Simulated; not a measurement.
Runs of the program on CaH2O2 (Portlandite). The structure is trigonal, space group P-3m1 (No. 164). The conventional cell has a = 3.589 Å, b = 3.589 Å, c = 4.911 Å, α = 90.00°, β = 90.00°, γ = 120.00°. Ca (site symmetry -3m) is surrounded by 6 O at 2.37 Å. Around O (site symmetry 3m) lie 1 H at 0.95 Å. H (site symmetry 3m) is surrounded by 1 O at 0.95 Å.

```tsv
task	level	cell	smearing	gap on the mesh (eV)	pressure (GPa)	largest force (eV/Å)
relaxation of cell and atoms	PBEsol	relaxed	fermi-dirac 0.05 eV	(b)	0.0	-
single point	PBEsol	as given	gaussian 0.1 eV	4.10	0.2	1.09
electric field gradients	LDA	as given	fermi-dirac 0.05 eV	3.96	-2.6	(a)
single point	PBE	as given	gaussian 0.1 eV	4.27	2.7	0.80
```

Alike in all rows: potentials or basis built-in PAW; no spin polarisation; k mesh 9 × 9 × 6; cutoff (eV) 420.

Question: Fill in the values left out.

Answer: (a) 1.30; (b) 4.19.

Caveats: odd divisions of the mesh miss points on the zone boundary, where band edges often lie, so the gap on the mesh can be too wide; the PAW data sets come from PBE, with cores solved anew for the run's functional, which leaves a small shift of forces and pressure (some runs); forces of over 1 eV/Å show positions far from the minimum, so gaps and moduli don't describe the material at rest (some runs); the plane-wave basis is chosen anew once the cell has moved, so the energies of steps on either side of that aren't comparable (some runs).

A k mesh can miss the band edges.

Timing: 4 timed runs behind this (inputs of 5 atoms) needed 1.5 to 14 s of wall time each, on 2 threads of Arm Neoverse V2. Among them: PBE single point, 1.5 s; PBEsol single point, 1.5 s; PBEsol cell relaxation, 14 s. Launch command: `dft run input.yaml --threads 2 --pin off --max-ram 5632MiB --backend cpu --events-out ev --progress --plain --runs-dir out`. Each time covers all that its run computed. The hosts were shared, so the times are rough. The program was a development build.
